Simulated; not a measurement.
# SnAs (Fm-3m): settings compared, part 2 of 2

### Step 4. Electric field gradients, PBE+D4

input.yaml reads:

```yaml
crystal:
  lattice:
    - [0.0, 2.8405, 2.8405]
    - [2.8405, 0.0, 2.8405]
    - [2.8405, 2.8405, 0.0]
  atoms:
    - { symbol: Sn, position: [0.0, 0.0, 0.0] }
    - { symbol: As, position: [0.5, 0.5, 0.5] }
hamiltonian:
  xc: pbe
  pseudopotentials: { kind: paw, core: large }
  dispersion: d4
kpoints:
  mp_grid: { grid: [8, 8, 8] }
scf:
  occupations: { method: fermi_dirac, width: 0.1 }
output:
  forces: true
  stress: true
  eigenvalues: true
  efg: {}
```

Potentials or basis: built-in PAW.

Launch:

```bash
$ dft run input.yaml --threads 1 --pin off --max-ram 2560MiB --backend cpu --events-out ev --progress --plain --runs-dir out
```

Standard output:

```text
Warning: of Sn, As the run reads no dataset of the core that `hamiltonian.pseudopotentials.core` asks for: this build lists none beside the file that it uses, or the input names that file
Warning: RAYON_NUM_THREADS=1 ignored (pool sized by the plan → 1); use --threads N
Sn: output.efg is read without spin–orbit coupling, which moves field gradients at and beside such atoms by some per cent and up to a factor of two; PAW files take it under magnetization.noncollinear and magnetization.spin_orbit
Engine: dft, x86_64-unknown-linux-gnu
Pseudopotentials: kind: paw
Pseudopotential: Sn, paw, valence charge 14, recommended cutoff 420 eV (normal), Sn.paw
Pseudopotential: As, paw, valence charge 15, recommended cutoff 420 eV (normal), As.paw
Functional definition: PBE
  parameter kappa = 0.804
  parameter beta = 0.06672455060314922
[... 51 lines left out ...]
  max |Σ_I F_I| component: 4.34e-30 eV/Å
--- Stress (GPa, compression-positive) ---
        1.810724      -0.000000       0.000000
        0.000000       1.810724       0.000000
       -0.000000      -0.000000       1.810724
  P = ⅓ Tr σ = 1.8107 GPa (18.107 kbar)
--- PAW observables at the nuclei: V_zz in 10²¹ V/m², potentials from the cell's mean, atoms counted from 1 ---
  atom   1  Sn V_zz =    +0.000000   η = 0.0000   by run symmetry: forbidden
            electrostatic potential = -8174.249955 V   contact ρ = none
  atom   2  As V_zz =    -0.000000   η = 0.0000   by run symmetry: forbidden
            electrostatic potential = -4518.291237 V   contact ρ = none
--- Band table (eV; the first three rows and the last of 29) ---
  k-point 0: bands = ["-24.0653", "-24.0653", "-24.0585", "-24.0585", "-24.0585", "-10.1323", "-10.1323", "-10.1237", "-10.1237", "-10.1237", "-1.8992", "8.9675", "10.3305", "10.3305", "10.3305", "17.0552", "17.0552", "17.0552", "17.4920"]
  k-point 1: bands = ["-24.0652", "-24.0652", "-24.0585", "-24.0584", "-24.0584", "-10.1345", "-10.1345", "-10.1232", "-10.1206", "-10.1206", "-1.7080", "7.5310", "10.3521", "10.3521", "11.3850", "15.9931", "15.9931", "16.0581", "17.5438"]
  k-point 2: bands = ["-24.0650", "-24.0650", "-24.0583", "-24.0580", "-24.0580", "-10.1408", "-10.1408", "-10.1220", "-10.1121", "-10.1121", "-1.1515", "5.5428", "10.4520", "10.4520", "12.1830", "14.4883", "14.4883", "14.9641", "18.0850"]
  k-point 28: bands = ["-24.0654", "-24.0645", "-24.0579", "-24.0579", "-24.0568", "-10.1710", "-10.1327", "-10.1138", "-10.1138", "-10.0884", "1.0430", "4.3411", "6.5060", "6.5060", "12.4085", "13.6924", "17.4763", "17.4763", "20.5045"]
```

It took 2.2 s on 1 thread of AMD EPYC 7B13 (Zen 3), shared host; peak memory 0.44 GiB.

What came out:

```yaml
Free_energy: -10881.3328 eV
Pressure: 1.8 GPa
Band_gap_on_the_k_mesh: none (metal or under the smearing width)
```

Levels at points of the mesh, in eV from the Fermi level:
```csv
k point,band 11,band 12,band 13,band 14,band 15,band 16,band 17,band 18,band 19
"(0.00, 0.00, 0.00)",-13.31,-2.44,-1.08,-1.08,-1.08,5.65,5.65,5.65,6.08
"(0.00, 0.00, -0.50)",-11.16,-8.55,-0.60,-0.60,0.96,1.42,1.42,2.56,10.03
"(0.00, -0.50, -0.50)",-10.57,-5.92,-5.46,-3.34,-3.34,2.74,7.77,7.77,9.33
```

Caveat: pairwise dispersion overbinds metals, which lowers pressure and volume.

### Step 5. Electric field gradients, PBE+D4

input.yaml reads:

```yaml
crystal:
  lattice: { a: 5.681, b: 5.681, c: 5.681, alpha: 90.0, beta: 90.0, gamma: 90.0 }
  space_group: 225
  reduce_to_primitive: true
  atoms:
    - { symbol: Sn, wyckoff: "4a", position: [0.0, 0.0, 0.0] }
    - { symbol: As, wyckoff: "4b", position: [0.5, 0.0, 0.0] }
hamiltonian:
  xc: pbe
  pseudopotentials: { kind: paw, core: large }
  dispersion: d4
kpoints:
  mp_grid: { grid: [8, 8, 8] }
scf:
  occupations: { method: fermi_dirac, width: 0.1 }
output:
  forces: true
  stress: true
  eigenvalues: true
  efg: {}
```

Potentials or basis: built-in PAW.

Launch:

```bash
$ dft run input.yaml --threads 1 --pin off --max-ram 2560MiB --backend cpu --events-out ev --progress --plain --runs-dir out
```

Standard output:

```text
Warning: of Sn, As the run reads no dataset of the core that `hamiltonian.pseudopotentials.core` asks for: this build lists none beside the file that it uses, or the input names that file
Warning: RAYON_NUM_THREADS=1 ignored (pool sized by the plan → 1); use --threads N
crystal.space_group: 225 is read as Fm-3m: the typed cell holds Sn4As4 (Sn 4a, As 4b). Least distances (Å): Sn–Sn 4.017, Sn–As 2.841, As–As 4.017
crystal.space_group generates its sites in this order, which a site index counts, at these fractional coordinates of the primitive cell where crystal.reduce_to_primitive is true, and else of the cell that is read (crystal.supercell repeats the list replica by replica, and crystal.defects acts on that): 0: Sn [0.000000, 0.000000, 0.000000]; 1: As [0.500000, 0.500000, 0.500000];
Sn: output.efg is read without spin–orbit coupling, which moves field gradients at and beside such atoms by some per cent and up to a factor of two; PAW files take it under magnetization.noncollinear and magnetization.spin_orbit
[... 3 set-up lines as earlier in the session ...]
[... 61 lines left out ...]
--- PAW observables at the nuclei: V_zz in 10²¹ V/m², potentials from the cell's mean, atoms counted from 1 ---
  atom   1  Sn V_zz =    -0.000000   η = 0.0000   by run symmetry: forbidden
            electrostatic potential = -8174.249955 V   contact ρ = none
  atom   2  As V_zz =    -0.000000   η = 0.0000   by run symmetry: forbidden
            electrostatic potential = -4518.291238 V   contact ρ = none
--- Band table (eV; the first three rows and the last of 29) ---
  k-point 0: bands = ["-24.0653", "-24.0653", "-24.0585", "-24.0585", "-24.0585", "-10.1323", "-10.1323", "-10.1237", "-10.1237", "-10.1237", "-1.8992", "8.9675", "10.3305", "10.3305", "10.3305", "17.0552", "17.0552", "17.0552", "17.4920"]
  k-point 1: bands = ["-24.0652", "-24.0652", "-24.0585", "-24.0584", "-24.0584", "-10.1345", "-10.1345", "-10.1232", "-10.1206", "-10.1206", "-1.7080", "7.5310", "10.3521", "10.3521", "11.3850", "15.9931", "15.9931", "16.0581", "17.5438"]
  k-point 2: bands = ["-24.0650", "-24.0650", "-24.0583", "-24.0580", "-24.0580", "-10.1408", "-10.1408", "-10.1220", "-10.1121", "-10.1121", "-1.1515", "5.5428", "10.4520", "10.4520", "12.1830", "14.4883", "14.4883", "14.9641", "18.0850"]
  k-point 28: bands = ["-24.0654", "-24.0645", "-24.0579", "-24.0579", "-24.0568", "-10.1710", "-10.1327", "-10.1138", "-10.1138", "-10.0884", "1.0430", "4.3411", "6.5060", "6.5060", "12.4085", "13.6924", "17.4763", "17.4763", "20.5045"]
```

It took 2.2 s on 1 thread of AMD EPYC 7B13 (Zen 3), shared host; peak memory 0.44 GiB.

What came out:

* Free energy: -10881.3328 eV
* Pressure: 1.8 GPa
* Band gap on the k mesh: none (metal or under the smearing width)

Caveat: pairwise dispersion overbinds metals, which lowers pressure and volume.

### Step 6. Projected density of states, r2SCAN+rVV10

Edit input.yaml of step 5 so:

```diff
@@ -8,5 +8,5 @@
 hamiltonian:
-  xc: pbe
-  pseudopotentials: { kind: paw, core: large }
-  dispersion: d4
+  xc: r2scan
+  pseudopotentials: { kind: nc, accuracy: standard }
+  dispersion: rvv10
 kpoints:
@@ -14,3 +14,4 @@
 scf:
-  occupations: { method: fermi_dirac, width: 0.1 }
+  occupations: { method: cold, width: 0.1 }
+  n_extra_bands: 6
 output:
@@ -19,2 +20,2 @@
   eigenvalues: true
-  efg: {}
+  dos: { projected: true, de: 0.05, nscf_kmesh: { grid: [12, 12, 12] } }
```

Potentials or basis: PseudoDojo standard (PBE files).

Launch:

```bash
$ dft run input.yaml --threads 1 --pin off --max-ram 2560MiB --backend cpu --events-out ev --progress --plain --runs-dir out
```

Wall time 23 s (1 thread of AMD EPYC 7B13 (Zen 3), shared host); peak memory 0.76 GiB.

Results (log left out):

* Free energy: -5103.6996 eV
* Band gap on the k mesh: none (metal or under the smearing width)
* Density of states at the Fermi level: 0.71 states/eV per cell

Levels at points of the mesh, in eV from the Fermi level:
| k point | band 13 | band 14 | band 15 | band 16 | band 17 | band 18 |
| --- | --- | --- | --- | --- | --- | --- |
| (0.00, 0.00, 0.00) | -1.21 | -1.21 | -1.21 | 5.88 | 5.88 | 5.88 |
| (0.00, 0.00, -0.50) | -0.65 | -0.65 | 1.23 | 1.52 | 1.52 | 2.68 |
| (0.00, -0.50, -0.50) | -5.76 | -3.52 | -3.52 | 3.26 | 8.09 | 8.09 |

States per cell in windows of 0.5 eV (zero at the Fermi level; states under -8 eV left out):
| from (eV) | total | As 4p | Sn 5p | Sn 5s | As 4s |
| --- | --- | --- | --- | --- | --- |
| -8.0 | 0.49 | 0.16 | 0.02 | 0.27 | 0.04 |
| -7.5 | 0.33 | 0.10 | 0.02 | 0.16 | 0.05 |
| -7.0 | 0.25 | 0.08 | 0.02 | 0.11 | 0.05 |
| -6.5 | 0.14 | 0.05 | 0.01 | 0.05 | 0.03 |
| -6.0 | 0.21 | 0.08 | 0.06 | 0.04 | 0.02 |
| -5.5 | 0.28 | 0.13 | 0.10 | 0.03 | 0.02 |
| -5.0 | 0.32 | 0.16 | 0.12 | 0.03 | 0.01 |
| -4.5 | 0.39 | 0.20 | 0.14 | 0.02 | 0.01 |
| -4.0 | 0.54 | 0.30 | 0.20 | 0.02 | 0.01 |
| -3.5 | 0.58 | 0.34 | 0.20 | 0.02 | 0.01 |
| -3.0 | 0.57 | 0.34 | 0.18 | 0.03 | 0.01 |
| -2.5 | 0.56 | 0.35 | 0.17 | 0.03 | 0.01 |
| -2.0 | 0.56 | 0.36 | 0.15 | 0.04 | 0.02 |
| -1.5 | 0.58 | 0.39 | 0.13 | 0.04 | 0.02 |
| -1.0 | 0.35 | 0.19 | 0.08 | 0.05 | 0.01 |
| -0.5 | 0.30 | 0.12 | 0.09 | 0.06 | 0.01 |
| 0.0 | 0.50 | 0.23 | 0.14 | 0.11 | 0.02 |
| 0.5 | 0.36 | 0.13 | 0.12 | 0.07 | 0.03 |
| 1.0 | 0.10 | 0.03 | 0.03 | 0.02 | 0.01 |
| 1.5 | 0.28 | 0.03 | 0.20 | 0.01 | 0.02 |
| 2.0 | 0.58 | 0.08 | 0.40 | 0.01 | 0.06 |
| 2.5 | 0.49 | 0.10 | 0.30 | 0.02 | 0.04 |
| 3.0 | 0.47 | 0.11 | 0.24 | 0.02 | 0.03 |
| 3.5 | 0.60 | 0.14 | 0.24 | 0.03 | 0.03 |
| 4.0 | 0.58 | 0.13 | 0.21 | 0.03 | 0.02 |
| 4.5 | 0.53 | 0.14 | 0.21 | 0.02 | 0.01 |
| 5.0 | 0.83 | 0.21 | 0.33 | 0.02 | 0.01 |
| 5.5 | 0.52 | 0.14 | 0.20 | 0.01 | 0.01 |
| 6.0 | 0.56 | 0.14 | 0.20 | 0.01 | 0.01 |
| 6.5 | 0.68 | 0.16 | 0.23 | 0.01 | 0.01 |
| 7.0 | 0.61 | 0.13 | 0.19 | 0.01 | 0.01 |
| 7.5 | 0.64 | 0.12 | 0.17 | 0.00 | 0.00 |

Caveat: the meta-GGA runs on potentials made for a GGA; the rVV10 pressure on norm-conserving files is uncertain; the potentials were made for another functional, which shifts forces and pressure; pairwise dispersion overbinds metals, which lowers pressure and volume.
